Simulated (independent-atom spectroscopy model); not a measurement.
# Sr₃B₂S₆: microprobe k-ratios

Material: Sr₃B₂S₆, density 3.065 g/cm³ (from a DFT-relaxed cell). Simulated microprobe data: single-scattering Monte Carlo (8000 tracks, Dirac elastic cross sections, Joy-Luo stopping), k-ratios against notional pure-element standards, absorption on the way out, no fluorescence or Coster-Kronig feeding. H to Be give no line. Absorption of lines under 1 keV comes from tables that are poor there, so their k-ratios are uncertain by tens of per cent; lines near an edge of the matrix are ill-defined too.

Input settings:

```yaml
task: "epma"
elements: ["Sr", "B", "S"]
counts: [3, 2, 6]
density: 3.065   # g/cm^3
beam_energy: 15.0   # keV
take_off_angle: 40   # deg
```

Beam 15 keV at normal incidence, take-off angle 40°.

| line | mass share (%) | k-ratio | k / mass fraction | escaping fraction | mean depth (nm) |
| --- | --- | --- | --- | --- | --- |
| Sr Lα | 55.1 | 0.520 | 0.94 | 0.84 | 570 |
| B Kα | 4.5 | 0.00495 | 0.11 | 0.03 | 650 |
| S Kα | 40.3 | 0.314 | 0.78 | 0.66 | 550 |

Run: 0.59 s of CPU time on 1 thread of Intel(R) Xeon(R) Processor @ 2.60GHz (shared host), peak memory 0.87 GiB. The time includes the standards where they had not yet been cached.
